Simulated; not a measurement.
## La₄Ti₃O₁₂ — ¹³⁹La NMR of the central transition

Cell: a Materials Project structure (computed, not necessarily an observed phase), taken as it stands.

```cif
data_La4Ti3O12
_symmetry_space_group_name_H-M 'R-3:H'
_symmetry_Int_Tables_number 148
_cell_length_a 5.6022
_cell_length_b 5.6022
_cell_length_c 26.3701
_cell_angle_alpha 90.000
_cell_angle_beta 90.000
_cell_angle_gamma 120.000
loop_
_atom_site_label
_atom_site_type_symbol
_atom_site_symmetry_multiplicity
_atom_site_Wyckoff_symbol
_atom_site_fract_x
_atom_site_fract_y
_atom_site_fract_z
La1 La 6 c 0.0000 0.0000 0.8657
La3 La 6 c 0.0000 0.0000 0.7126
Ti5 Ti 3 a 0.0000 0.0000 0.0000
Ti6 Ti 6 c 0.0000 0.0000 0.5756
O8 O 18 f 0.7580 0.0970 0.5445
O14 O 18 f 0.7688 0.1030 0.3746
```

One atom of each set is listed; the run and its k-mesh use a cell of 19 atoms with edges of 9.37, 9.37, 9.37 Å.

Computed with an electronic-structure code: DFT, PBE, plane waves and PAW, scalar-relativistic, 420 eV cutoff, Γ-centred 5×5×5 k-points, Fermi–Dirac smearing 0.02 eV.

¹³⁹La has I = 7/2 and Q = 206.0 mb (Pyykkö 2018); at 35.2 T its Larmor frequency is ν₀ = 213.4 MHz (from the bare nuclear moment; shielding lowers the observed one by a per cent or two). Only the quadrupole interaction is simulated: positions count from each site's isotropic chemical shift, and J coupling is left out, as are shift anisotropy and dipolar coupling, which fast spinning averages.

(1) What does the ¹³⁹La spectrum (fast magic-angle spinning) show for each site?

Results:

(1) 

```tsv
site	first shell	C_Q (MHz)	η	P_Q (MHz)	δ_QIS (ppm)	breadth (kHz)
La1	6 O at 2.42–2.61 Å; also 3 O at 2.96 Å	40.7	0.00	40.7	-92.6	42.3
La3	12 O at 2.45–3.16 Å	21.9	0.00	21.9	-26.8	12.3
```

δ_QIS = −(ν_Q²/30ν₀²)[I(I+1) − 3/4](1 + η²/3) × 10⁶ ppm with ν_Q = 3|C_Q|/[2I(2I−1)]; it falls as 1/B₀² in ppm, and the breadth as 1/B₀ in kHz.

The broadest static pattern spans 103 kHz. The table holds for spinning faster than that; slower spinning leaves sidebands.

An axis of threefold or higher order runs through La1 and La3, so V_zz lies along it and η is zero.

Without spin–orbit coupling (the program notes it for La) the gradients can shift by some per cent, and by up to a factor of two, as the program warns.

Hardware: 1 thread of Arm Neoverse N1 (aarch64; 8 cores open to the job, memory cap 2.5 GiB, no GPU), a shared host with a load of 0.5 a core. Wall time 88 s, CPU time 89 s, peak memory 0.8 GiB.
